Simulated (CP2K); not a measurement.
## ZrO2 under changes of volume

One of the cells (11.278 Å³/atom); the others are scaled copies at fixed shape and fractional positions:

```xyz
12
Lattice="5.2600 0.0000 0.0000 0.0000 5.0680 0.0000 0.0000 0.0000 5.0770" Properties=species:S:1:pos:R:3 pbc="T T T"
Zr    2.7878    3.7148    1.2692
Zr    2.4722    1.3532    3.8077
Zr    0.1578    1.3532    1.2692
Zr    5.1022    3.7148    3.8077
O     3.8345    2.3465    2.5385
O     1.4255    2.7215    0.0000
O     1.2045    2.7215    2.5385
O     4.0555    2.3465    0.0000
O     4.5289    4.7234    2.0003
O     0.7311    0.3446    4.5388
O     1.8989    0.3446    2.0003
O     3.3611    4.7234    4.5388
```

Measurements of this composition are mostly on another form, of space group No. 14.

* Program: CP2K 2026.2
* Functional: PBE
* Potentials or basis: POTENTIAL_UZH Zr GTH-PBE-q12, O GTH-PBE-q6; TZVP-MOLOPT-PBE-GTH basis
* Density cutoff: 8163 eV
* k mesh: 5 × 5 × 5
* Occupations: fermi-dirac, width 0.05 eV
* Spin: no spin polarisation

| volume (Å³/atom) | energy over the lowest point (meV/atom) | pressure (GPa) | gap on the mesh (eV) | largest force (eV/Å) |
| --- | --- | --- | --- | --- |
| 10.602 | 82.20 | 26.9 | 4.13 | 0.427 |
| 10.827 | ? | ? | ? | ? |
| 11.053 | 25.32 | 13.9 | 3.97 | 0.273 |
| 11.278 | 9.68 | 8.4 | 3.90 | 0.277 |
| 11.504 | 1.48 | 3.4 | 3.83 | 0.283 |
| 11.730 | 0.00 | -1.2 | 3.75 | 0.290 |
| 11.955 | 4.79 | -5.3 | 3.68 | 0.315 |

**Question.** What does the run at 10.827 Å³/atom give?

**Answer.** Energy over the lowest point 49.18 meV/atom; pressure 20.1 GPa; gap on the mesh 4.05 eV; largest force 0.285 eV/Å.

Worked out: A Birch-Murnaghan fit of order 3 (a polynomial in V^(-2/3)) to the other rows has its minimum at 11.67 Å³/atom with B0 = V·E''(V) = 233 GPa and B' = 3.9 at fixed shape and positions, which overstates the stiffness. It gives 49.29 meV/atom at 10.827 Å³/atom, against the run's 49.18, and -dE/dV = 20.1 GPa, against 20.1. A straight line through the other rows of the gap, of slope -3.73 eV per unit of ln V, gives 4.05 eV, against the run's 4.05.

Energies are extrapolated to zero smearing.

Caveats: an odd mesh through Γ misses points on the zone boundary, where band edges often lie; the basis of atomic orbitals isn't converged, which shifts pressures, moduli and gaps. Spin-orbit coupling on Zr is left out.

Cost: 7 timed runs behind this (PBE single point; inputs of 12 atoms) took 27 to 43 s of wall time each (median 29 s), on 8 MPI ranks of Intel Xeon 6975P-C (Granite Rapids). Launch command: `OMP_NUM_THREADS=1 mpirun -n 8 cp2k.psmp -i zro2_eos.inp -o zro2_eos.out`. The hosts were shared with other jobs, which can slow a run.
